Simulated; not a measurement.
# ZrS (Fm-3m): a series of runs

Aim: see how the results for ZrS move with the level of theory and the settings. Levels: PBE, PBE+D4. Tasks: single point, relaxation of cell and atoms.

All numbers are computed with an electronic-structure code; they aren't measurements. Logs are shortened: lines on timing, memory, paths and dates and some standing lists are left out, and cuts for length are marked.

### Step 1. The crystal as given

It takes space group Fm-3m (No. 225, cubic). Conventional cell: a = 5.250 Å, b = 5.250 Å, c = 5.250 Å, α = 90.00°, β = 90.00°, γ = 90.00°. Zr (site symmetry m-3m) is surrounded by 6 S at 2.62 Å. S (site symmetry m-3m) has 6 Zr at 2.62 Å as nearest neighbours.

### Step 2. Single point, PBE

File input.yaml:

```yaml
crystal:
  lattice:
    - [0.0, 2.625, 2.625]
    - [2.625, 0.0, 2.625]
    - [2.625, 2.625, 0.0]
  atoms:
    - { symbol: Zr, position: [0.0, 0.0, 0.0] }
    - { symbol: S, position: [0.5, 0.5, 0.5] }
kpoints:
  mp_grid: { grid: [5, 5, 5] }
scf:
  occupations: { method: fermi_dirac, width: 0.04 }
hamiltonian:
  xc: pbe
  pseudopotentials: { kind: all_electron, lapw: { basis_error: 0.002 } }
output:
  forces: true
  stress: true
  eigenvalues: true
```

Potentials or basis: all-electron LAPW, scalar-relativistic.

Run with:

```bash
> dft run input.yaml --threads 1 --pin off --max-ram 3072MiB --backend cpu --events-out ev --progress --plain --runs-dir out
```

Output:

```text
Warning: RAYON_NUM_THREADS=1 ignored (pool sized by the plan → 1); use --threads N
LAPW: plane waves up to 7.163 Å⁻¹, error target 2.0e-3 eV per atom; small_component_spin mean_spin; S in spheres of 1.182 Å, 14 of its electrons in bands, Dirac shells []; Zr in spheres of 1.443 Å, 28 of its electrons in bands, Dirac shells [] (how accurate: hamiltonian.pseudopotentials.lapw.basis_error, Limitations)
Engine: dft, aarch64-unknown-linux-gnu
Pseudopotentials: kind: all_electron
Pseudopotential: Zr, LAPW, valence charge 28, lapw/all_electron/scalar/gaussian/Zr, Koelling and Harmon's equation, gaussian nucleus
Pseudopotential: S, LAPW, valence charge 14, lapw/all_electron/scalar/gaussian/S, Koelling and Harmon's equation, gaussian nucleus
Functional definition: PBE
  parameter kappa = 0.804
  parameter beta = 0.06672455060314922
  exchange = pbe_x(kappa = kappa, mu = beta*pi^2/3)
  correlation = pbe_c(beta = beta)
Crystal: 2 atoms, lattice volume = 36.176 Å³
Basis set: ecut = 195.48791089024567 eV, 229 PW (Γ), exchange–correlation at level 2
Bands: 26, of which v1, the nominal top of the filled ones, is band 21 counted from 1 (20 counted from 0)
Symmetry: 48 space group operations
Space group: Fm-3m (ITA 225), of the structure as read, at distance tolerance 3.3e-5 Å
k-points: 10 of 125
Non-local potential: Zr, projectors of the file, none
Non-local potential: S, projectors of the file, none
Initial density: superposition of atomic densities (chi_scale 0.1, normalization cell, long waves kept (reshape's long-wave potential 0.00 eV rms))
Initial wavefunctions: plane waves of lowest kinetic energy (no species holds an atomic orbital)
Functional: x = pbe(κ = 0.804, μ = 0.2195149727645171), c = pbe(β = 0.06672455060314922)
iter 1 solved again at ethr=1.01e-3 eV; its pass at ethr=1.00e-1 eV (dr2=4.26e-1 eV) is discarded
SCF iter   1: F=—  HF=-108792.759921 eV  |F-HF|=—  |Δ(HF+E_count)|=         —  Δρ=2.56e-2  dr2=4.26e-1  ethr=1.01e-3  ⟨swp⟩=2.0  Hψ=1657  notcnv=0
preconditioner: auto → none  [insulator: Δε(μ)=0.397 eV  Ē_g=9.593 eV  σ=0.040 eV  W_gap=0.56  n_scr=14 (ndim 8)  ℏωp=19.5 eV  f_vac=0.000  D(μ)=1.47/eV (n_scr^D=14)  ε∞_Penn≈5.1]
iter 2 solved again at ethr=4.40e-5 eV; its pass at ethr=1.01e-3 eV (dr2=1.85e-2 eV) is discarded
SCF iter   2: F=—  HF=-108792.643347 eV  |F-HF|=—  |Δ(HF+E_count)|=   1.17e-1  Δρ=7.03e-3  dr2=1.85e-2  ethr=4.40e-5  ⟨swp⟩=2.0  Hψ=1382  notcnv=0
SCF iter   3: F=—  HF=-108792.620881 eV  |F-HF|=—  |Δ(HF+E_count)|=   2.25e-2  Δρ=3.86e-3  dr2=7.07e-3  ethr=4.40e-5  ⟨swp⟩=2.8  Hψ=838  notcnv=0
SCF iter   4: F=—  HF=-108792.621629 eV  |F-HF|=—  |Δ(HF+E_count)|=         —  Δρ=4.49e-4  dr2=6.91e-5  ethr=1.68e-5  ⟨swp⟩=2.0  Hψ=785  notcnv=0
the basis was enlarged: its passes take 205.2 KiB over the memory plan, 1 of 1 planned eigensolver slots
SCF iter   5: F=—  HF=-108792.621670 eV  |F-HF|=—  |Δ(HF+E_count)|=   4.15e-5  Δρ=4.29e-5  dr2=3.85e-7  ethr=1.65e-7  ⟨swp⟩=2.3  Hψ=791  notcnv=0
SCF iter   6: F=-108792.621671 eV  HF=-108792.621671 eV  |F-HF|=4.87e-8  |Δ(HF+E_count)|=   7.24e-7  Δρ=9.29e-6  dr2=1.72e-8  ethr=9.17e-10  ⟨swp⟩=3.0  Hψ=820  notcnv=0
SCF 1 converged in 6 iterations: F = -108792.621671 eV  dr2 = 1.72e-8
SCF converged after 6 iterations
Free energy (F): -108792.621671 eV
Harris-Foulkes:  -108792.621671 eV  (|F-HF|=4.87e-8)
Internal energy: -108792.616093 eV  (E = F + TS)
E sigma→0 (E₀):  -108792.618882 eV
Entropy (-TS):   -0.005578 eV (-2.789 meV/atom)
Fermi energy:    16.354129 eV
--- Per-component energies (eV) ---
  E_band       = -4559.803265
  E_kinetic    = 112059.970599
  E_xc         = -3811.421885
  E_electrostatic = -217041.164807  (all electrons and nuclei)
  E_smearing   = -0.005578  (= −TS)
  E_closure    = 0.000000  (closes the sum)
  E_atoms      = -108778.393982  (free atoms, spherical and without spin; not in F)
  Σ components = -108792.621671   (vs F -108792.621671, Δ=0.00e0)
  Basis errors (estimates in eV, not in F): energy 7.5e-4 per atom: plane waves 6.7e-4 (3.9e-4 summed), levels above the bands 8.1e-70, relativity 1.1e-7, radial functions 8.4e-5, core shells 2.8e-7; eigenvalues (radial functions only) 5.4e-6; not estimated: angular momenta, meshes, grids; target (lapw.basis_error) 2.0e-3; muffin-tin radii S 1.182 Å, Zr 1.443 Å
--- Forces (eV/Å), atoms counted from 1 ---
  atom   1  Zr    -0.00000000     0.00000000    -0.00000000
  atom   2  S      0.00000000    -0.00000000     0.00000000
  max |Σ_I F_I| component: 1.12e-30 eV/Å
--- Stress (GPa, compression-positive) ---
       -2.122484       0.000000       0.000000
        0.000000      -2.122484       0.000000
        0.000000       0.000000      -2.122484
  P = ⅓ Tr σ = -2.1225 GPa (-21.225 kbar)
--- Band table (eV; the first three rows and the last of 10) ---
  k-point 0: bands = ["-296.6499", "-296.6499", "-296.6499", "-191.2219", "-153.8092", "-153.8092", "-153.7985", "-153.7985", "-153.7985", "-135.9961", "-135.9961", "-135.9961", "-33.7547", "-11.7251", "-11.7251", "-11.7251", "0.3495", "12.6603", "12.6603", "12.6603", "14.8825", "14.8825", "14.8825", "15.5573", "15.5573", "18.0758"]
  k-point 1: bands = ["-296.6499", "-296.6499", "-296.6499", "-191.2219", "-153.8092", "-153.8092", "-153.7985", "-153.7985", "-153.7985", "-135.9961", "-135.9961", "-135.9961", "-33.7458", "-11.8476", "-11.7356", "-11.7356", "0.8170", "10.6592", "11.4370", "11.4370", "15.5174", "15.6208", "15.6208", "17.5655", "17.5655", "19.8511"]
  k-point 2: bands = ["-296.6499", "-296.6499", "-296.6499", "-191.2219", "-153.8092", "-153.8092", "-153.7985", "-153.7985", "-153.7985", "-135.9961", "-135.9961", "-135.9961", "-33.7314", "-12.0373", "-11.7525", "-11.7525", "1.7062", "8.5364", "10.3838", "10.3838", "16.8910", "17.2503", "17.2503", "19.4471", "20.7317", "20.7317"]
  k-point 9: bands = ["-296.6499", "-296.6499", "-296.6499", "-191.2219", "-153.8092", "-153.8092", "-153.7985", "-153.7985", "-153.7985", "-135.9961", "-135.9961", "-135.9961", "-33.7228", "-11.9577", "-11.8764", "-11.8145", "1.5091", "9.5319", "10.4836", "10.5426", "15.4787", "17.2048", "17.8485", "18.4502", "19.5319", "22.1738"]
```

It took 1.7 s on 1 thread of Arm Neoverse V2, shared host; peak memory 0.22 GiB.

Results:

| Quantity | Value |
| --- | --- |
| Free energy | -108792.6217 eV |
| Pressure | -2.1 GPa |
| Band gap on the k mesh | none (metal or under the smearing width) |

Caveat: the k mesh is coarse (spacing up to 0.41 Å⁻¹), so the values aren't converged; the k mesh is thin for a metal, which can move the energy by tens of meV per atom.

### Step 3. Single point, PBE

File input.yaml:

```yaml
crystal:
  lattice:
    - [0.0, 2.625, 2.625]
    - [2.625, 0.0, 2.625]
    - [2.625, 2.625, 0.0]
  atoms:
    - { symbol: Zr, position: [0.0, 0.0, 0.0] }
    - { symbol: S, position: [0.5, 0.5, 0.5] }
kpoints:
  mp_grid: { grid: [9, 9, 9] }
scf:
  occupations: { method: gaussian, width: 0.012 }
hamiltonian:
  xc: pbe
  pseudopotentials: { kind: all_electron, lapw: { basis_error: 0.001 } }
output:
  forces: true
  stress: true
  eigenvalues: true
```

Potentials or basis: all-electron LAPW, scalar-relativistic.

Run with:

```bash
> dft run input.yaml --threads 1 --pin off --max-ram 3072MiB --backend cpu --events-out ev --progress --plain --runs-dir out
```

Output:

```text
Warning: RAYON_NUM_THREADS=1 ignored (pool sized by the plan → 1); use --threads N
LAPW: plane waves up to 7.455 Å⁻¹, error target 1.0e-3 eV per atom; small_component_spin mean_spin; S in spheres of 1.184 Å, 14 of its electrons in bands, Dirac shells []; Zr in spheres of 1.441 Å, 28 of its electrons in bands, Dirac shells [] (how accurate: hamiltonian.pseudopotentials.lapw.basis_error, Limitations)
[... 9 set-up lines as earlier in the session ...]
Crystal: 2 atoms, lattice volume = 36.176 Å³
Basis set: ecut = 211.75731412048106 eV, 259 PW (Γ), exchange–correlation at level 2
Bands: 26, of which v1, the nominal top of the filled ones, is band 21 counted from 1 (20 counted from 0)
[... 2 set-up lines as earlier in the session ...]
k-points: 35 of 729
[... 5 set-up lines as earlier in the session ...]
iter 1 solved again at ethr=1.04e-3 eV; its pass at ethr=1.00e-1 eV (dr2=4.39e-1 eV) is discarded
SCF iter   1: F=—  HF=-108792.714447 eV  |F-HF|=—  |Δ(HF+E_count)|=         —  Δρ=2.60e-2  dr2=4.40e-1  ethr=1.04e-3  ⟨swp⟩=2.0  Hψ=5799  notcnv=0
preconditioner: auto → none  [insulator: Δε(μ)=0.118 eV  Ē_g=9.657 eV  σ=0.012 eV  W_gap=0.67  n_scr=14 (ndim 8)  ℏωp=19.5 eV  f_vac=0.000  D(μ)=5.64/eV (n_scr^D=88)  ε∞_Penn≈5.1]
iter 2 solved again at ethr=4.87e-5 eV; its pass at ethr=1.04e-3 eV (dr2=2.04e-2 eV) is discarded
SCF iter   2: F=—  HF=-108792.589123 eV  |F-HF|=—  |Δ(HF+E_count)|=   1.25e-1  Δρ=7.13e-3  dr2=2.05e-2  ethr=4.87e-5  ⟨swp⟩=2.0  Hψ=4958  notcnv=0
SCF iter   3: F=—  HF=-108792.563924 eV  |F-HF|=—  |Δ(HF+E_count)|=   2.52e-2  Δρ=3.75e-3  dr2=6.83e-3  ethr=4.87e-5  ⟨swp⟩=3.0  Hψ=2989  notcnv=0
SCF iter   4: F=—  HF=-108792.564559 eV  |F-HF|=—  |Δ(HF+E_count)|=         —  Δρ=3.87e-4  dr2=4.38e-5  ethr=1.63e-5  ⟨swp⟩=2.0  Hψ=2823  notcnv=0
the basis was enlarged: its passes take 240.8 KiB over the memory plan, 1 of 1 planned eigensolver slots
SCF iter   5: F=—  HF=-108792.564591 eV  |F-HF|=—  |Δ(HF+E_count)|=   3.20e-5  Δρ=4.01e-5  dr2=3.82e-7  ethr=1.04e-7  ⟨swp⟩=2.5  Hψ=2758  notcnv=0
SCF iter   6: F=-108792.564591 eV  HF=-108792.564592 eV  |F-HF|=5.82e-9  |Δ(HF+E_count)|=   9.27e-7  Δρ=6.01e-6  dr2=8.56e-9  ethr=9.09e-10  ⟨swp⟩=3.0  Hψ=2843  notcnv=0
SCF 1 converged in 6 iterations: F = -108792.564591 eV  dr2 = 8.56e-9
SCF converged after 6 iterations
Free energy (F): -108792.564591 eV
Harris-Foulkes:  -108792.564592 eV  (|F-HF|=5.82e-9)
Internal energy: -108792.564185 eV  (E = F + TS)
E sigma→0 (E₀):  -108792.564388 eV
Entropy (-TS):   -0.000406 eV (-0.203 meV/atom)
Fermi energy:    16.187596 eV
--- Per-component energies (eV) ---
  E_band       = -4560.858979
  E_kinetic    = 112060.243994
  E_xc         = -3811.369522
  E_electrostatic = -217041.438658  (all electrons and nuclei)
  E_smearing   = -0.000406  (= −TS)
  E_closure    = 0.000000  (closes the sum)
  E_atoms      = -108778.393982  (free atoms, spherical and without spin; not in F)
  Σ components = -108792.564591   (vs F -108792.564591, Δ=0.00e0)
  Basis errors (estimates in eV, not in F): energy 3.5e-4 per atom: plane waves 3.0e-4 (1.7e-4 summed), levels above the bands 0.0e0, relativity 8.6e-8, radial functions 4.6e-5, core shells 2.9e-7; eigenvalues (radial functions only) 2.0e-6; not estimated: angular momenta, meshes, grids; target (lapw.basis_error) 1.0e-3; muffin-tin radii S 1.184 Å, Zr 1.441 Å
--- Forces (eV/Å), atoms counted from 1 ---
  atom   1  Zr    -0.00000000     0.00000000     0.00000000
  atom   2  S      0.00000000    -0.00000000    -0.00000000
  max |Σ_I F_I| component: 5.92e-31 eV/Å
--- Stress (GPa, compression-positive) ---
       -1.664024      -0.000000       0.000000
       -0.000000      -1.664024       0.000000
        0.000000       0.000000      -1.664024
  P = ⅓ Tr σ = -1.6640 GPa (-16.640 kbar)
--- Band table (eV; the first three rows and the last of 35) ---
  k-point 0: bands = ["-296.7009", "-296.7009", "-296.7009", "-191.2094", "-153.8614", "-153.8614", "-153.8494", "-153.8494", "-153.8494", "-135.9830", "-135.9830", "-135.9830", "-33.8002", "-11.7666", "-11.7666", "-11.7666", "0.3489", "12.6598", "12.6598", "12.6598", "14.8669", "14.8669", "14.8669", "15.5366", "15.5366", "18.0702"]
  k-point 1: bands = ["-296.7009", "-296.7009", "-296.7009", "-191.2094", "-153.8614", "-153.8614", "-153.8494", "-153.8494", "-153.8494", "-135.9830", "-135.9830", "-135.9830", "-33.7972", "-11.8084", "-11.7702", "-11.7702", "0.5022", "11.8194", "12.1199", "12.1199", "15.1252", "15.1252", "15.1627", "16.2977", "16.2977", "18.7533"]
  k-point 2: bands = ["-296.7009", "-296.7009", "-296.7009", "-191.2094", "-153.8614", "-153.8614", "-153.8494", "-153.8494", "-153.8494", "-135.9830", "-135.9830", "-135.9830", "-33.7896", "-11.9119", "-11.7792", "-11.7792", "0.9131", "10.3656", "11.2721", "11.2721", "15.6022", "15.7565", "15.7565", "17.8975", "17.8975", "20.0918"]
  k-point 34: bands = ["-296.7009", "-296.7009", "-296.7009", "-191.2094", "-153.8614", "-153.8614", "-153.8494", "-153.8494", "-153.8494", "-135.9830", "-135.9830", "-135.9830", "-33.7669", "-11.9789", "-11.9363", "-11.8751", "1.4998", "9.8138", "10.3872", "10.4087", "15.7865", "16.7199", "17.9996", "18.5261", "18.8421", "23.0331"]
```

Wall time 4.8 s (1 thread of Arm Neoverse V2, shared host); peak memory 0.27 GiB.

Results:

| Quantity | Value |
| --- | --- |
| Free energy | -108792.5646 eV |
| Pressure | -1.7 GPa |
| Band gap on the k mesh | none (metal or under the smearing width) |

### Step 4. Single point, PBE

input.yaml: that of step 3 with these lines changed.

```diff
@@ -11,3 +11,3 @@
 scf:
-  occupations: { method: gaussian, width: 0.012 }
+  occupations: { method: gaussian, width: 0.02 }
 hamiltonian:
```

Run with:

```bash
> dft run input.yaml --threads 1 --pin off --max-ram 3072MiB --backend cpu --events-out ev --progress --plain --runs-dir out
```

Run time: 4.8 s. Hardware: 1 thread of Arm Neoverse V2, shared host; peak memory 0.27 GiB.

It converged, with:

```
Free energy            : -108792.5649 eV
Pressure               : -1.7 GPa
Band gap on the k mesh : none (metal or under the smearing width)
```

Levels at points of the mesh, in eV from the Fermi level:
```csv
k point,band 19,band 20,band 21,band 22,band 23,band 24
"(0.00, 0.00, 0.00)",-3.53,-3.53,-1.32,-1.32,-1.32,-0.65
```

### Step 5. Single point, PBE

input.yaml: that of step 4 with these lines changed.

```diff
@@ -11,3 +11,3 @@
 scf:
-  occupations: { method: gaussian, width: 0.02 }
+  occupations: { method: gaussian, width: 0.014 }
 hamiltonian:
```

Run with:

```bash
> dft run input.yaml --threads 1 --pin off --max-ram 3072MiB --backend cpu --events-out ev --progress --plain --runs-dir out
```

It took 4.8 s on 1 thread of Arm Neoverse V2, shared host; peak memory 0.27 GiB.

The run converged. Its results:

```yaml
Free_energy: -108792.5647 eV
Pressure: -1.7 GPa
Band_gap_on_the_k_mesh: none (metal or under the smearing width)
```

Levels at points of the mesh, in eV from the Fermi level:
```
           k point  band 19  band 20  band 21  band 22  band 23  band 24
(0.00, 0.00, 0.00)    -3.53    -3.53    -1.32    -1.32    -1.32    -0.65
```

### Step 6. Relaxation of cell and atoms, PBE+D4

input.yaml: that of step 5 with these lines changed.

```diff
@@ -11,5 +11,6 @@
 scf:
-  occupations: { method: gaussian, width: 0.014 }
+  occupations: { method: fermi_dirac, width: 0.05 }
 hamiltonian:
   xc: pbe
+  dispersion: d4
   pseudopotentials: { kind: all_electron, lapw: { basis_error: 0.001 } }
@@ -18,2 +19,5 @@
   stress: true
-  eigenvalues: true
+relax:
+  f_tol: 0.01
+  max_steps: 60
+  cell: {}
```

Potentials or basis: all-electron LAPW, scalar-relativistic.

Run with:

```bash
> dft run input.yaml --threads 1 --pin off --max-ram 3072MiB --backend cpu --events-out ev --progress --plain --runs-dir out
```

Output:

```text
Warning: RAYON_NUM_THREADS=1 ignored (pool sized by the plan → 1); use --threads N
The last accepted step is kept in <dir> (removed where the run ends without a failure and the disk answers)
LAPW: plane waves up to 7.664 Å⁻¹, error target 1.0e-3 eV per atom; small_component_spin mean_spin; S in spheres of 1.150 Å, 14 of its electrons in bands, Dirac shells []; Zr in spheres of 1.397 Å, 28 of its electrons in bands, Dirac shells [] (how accurate: hamiltonian.pseudopotentials.lapw.basis_error, Limitations)
[... 9 set-up lines as earlier in the session ...]
Crystal: 2 atoms, lattice volume = 36.176 Å³
[... 74 lines left out ...]
--- Per-component energies (eV) ---
  E_band       = -4532.231814
  E_kinetic    = 112063.366892
  E_xc         = -3812.185544
  E_electrostatic = -217043.735191  (all electrons and nuclei)
  E_disp       = -0.680575  (pairwise vdW)
  E_smearing   = -0.011233  (= −TS)
  E_closure    = 0.000000  (closes the sum)
  E_atoms      = -108778.393982  (free atoms, spherical and without spin; not in F)
  Σ components = -108793.245651   (vs F -108793.245651, Δ=0.00e0)
  Basis errors (estimates in eV, not in F): energy 3.6e-4 per atom: plane waves 3.3e-4 (1.9e-4 summed), levels above the bands 2.0e-22, relativity 7.1e-8, radial functions 3.2e-5, core shells 9.9e-7; eigenvalues (radial functions only) 1.1e-6; not estimated: angular momenta, meshes, grids; target (lapw.basis_error) 1.0e-3; muffin-tin radii S 1.136 Å, Zr 1.380 Å
--- Forces (eV/Å), atoms counted from 1 ---
  atom   1  Zr    -0.00000000     0.00000000     0.00000000
  atom   2  S      0.00000000    -0.00000000    -0.00000000
  max |Σ_I F_I| component: 5.92e-31 eV/Å
--- Stress (GPa, compression-positive) ---
       -0.002211      -0.000000      -0.000000
       -0.000000      -0.002211      -0.000000
       -0.000000      -0.000000      -0.002211
  P = ⅓ Tr σ = -0.0022 GPa (-0.022 kbar)
--- Relaxed structure (4 steps of the walk, 4 accepted, 1 SCFs on fresh bases) ---
  F+E_penalty+E_count = -108793.24565143 eV   max|allowed force component| = 4.930e-31 eV/Å   (the final SCF, on the basis selected at the relaxed cell)
  cell:  # Å, volume = 34.9166 Å³
    - [3.041300177367036e-34, 2.59418405557794, 2.59418405557794]
    - [2.59418405557794, 7.881903618152887e-34, 2.59418405557794]
    - [2.59418405557794, 2.59418405557794, 4.84060343125081e-34]
  atoms:
    - { symbol: Zr, position: [-8.40683705883254e-36, 9.171094973271973e-36, 3.515586406421072e-35] }
    - { symbol: S, position: [0.5, 0.5, 0.5] }
```

Wall time 16 s (1 thread of Arm Neoverse V2, shared host); peak memory 0.29 GiB.

Results:

```yaml
Free_energy: -108793.2457 eV
Relaxed_volume: 17.46 Å³/atom
Relaxed_cell: a = 3.669 Å, b = 3.669 Å, c = 3.669 Å, α = 60.00°, β = 60.00°, γ = 60.00°
Space_group_after_relaxing_to_0.05_Å: Fm-3m (No. 225)
Energy_gained_by_relaxing: 9.4 meV/atom
Ionic_steps: 5
Pressure_after_relaxing: 0.0 GPa
```

The path:
| step | energy change (eV) | largest force (eV/Å) | volume (Å³) |
| --- | --- | --- | --- |
| 1 | 0.0000 | 0.0000 | 36.18 |
| 2 | -0.0114 | 0.0000 | 34.16 |
| 3 | -0.0188 | 0.0000 | 34.96 |
| 4 | -0.0188 | 0.0000 | 34.92 |
| 5 | -0.0189 | 0.0000 | 34.92 |

Final structure:
```
Zr S
1.0
     0.00000    2.59418    2.59418
     2.59418    0.00000    2.59418
     2.59418    2.59418    0.00000
Zr S
1 1
Direct
  0.00000 0.00000 0.00000
  0.50000 0.50000 0.50000
```

### Step 7. Summary

| task | level | cell | k mesh | cutoff (eV) | smearing | basis error allowed | mesh quality | gap on the mesh (eV) | pressure (GPa) |
| --- | --- | --- | --- | --- | --- | --- | --- | --- | --- |
| single point | PBE | as given | 5 × 5 × 5 | 195 | fermi-dirac 0.04 eV | 0.002 eV/atom | coarse | none | -2.1 |
| single point | PBE | as given | 9 × 9 × 9 | 212 | gaussian 0.012 eV | 0.001 eV/atom | not flagged | none | -1.7 |
| single point | PBE | as given | 9 × 9 × 9 | 212 | gaussian 0.02 eV | 0.001 eV/atom | not flagged | none | -1.7 |
| single point | PBE | as given | 9 × 9 × 9 | 212 | gaussian 0.014 eV | 0.001 eV/atom | not flagged | none | -1.7 |
| relaxation of cell and atoms | PBE+D4 | relaxed | 9 × 9 × 9 | - | fermi-dirac 0.05 eV | 0.001 eV/atom | not flagged | - | 0.0 |

Alike in all rows: potentials or basis all-electron LAPW, scalar-relativistic; no spin polarisation.

Caveats: some runs use coarse meshes; the k mesh is thin for a metal, which can move the energy by tens of meV per atom (some runs).

Compare energies only between runs with the same functional and basis.
